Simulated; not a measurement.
Crystal: TiRh3.

```
Rh Ti
1.0
     3.82200    0.00000    0.00000
     0.00000    3.82200    0.00000
     0.00000    0.00000    3.82200
Rh Ti
3 1
Cartesian
  1.9110 1.9110 0.0000
  1.9110 0.0000 1.9110
  0.0000 1.9110 1.9110
  0.0000 0.0000 0.0000
```

Program: an electronic-structure code. Alike in all runs: task band structure; potentials or basis all-electron LAPW, scalar-relativistic; no spin polarisation; cell as given; k mesh 7 × 7 × 7; cutoff (eV) 254; smearing fermi-dirac 0.05 eV; basis error allowed 0.002 eV/atom.

Q: Order these runs on this cell by their pressure, lowest first.
A. level r2SCAN
B. level LDA
C. level PBEsol

A: B (-10.1 GPa), C (-4.3 GPa), A (-0.1 GPa).

Timing: 3 timed runs behind this (inputs of 4 atoms) took 20 to 28 s of wall time each, on 2 threads of AMD EPYC 7R43 (Zen 3). The hosts were shared, and the program was a development build.
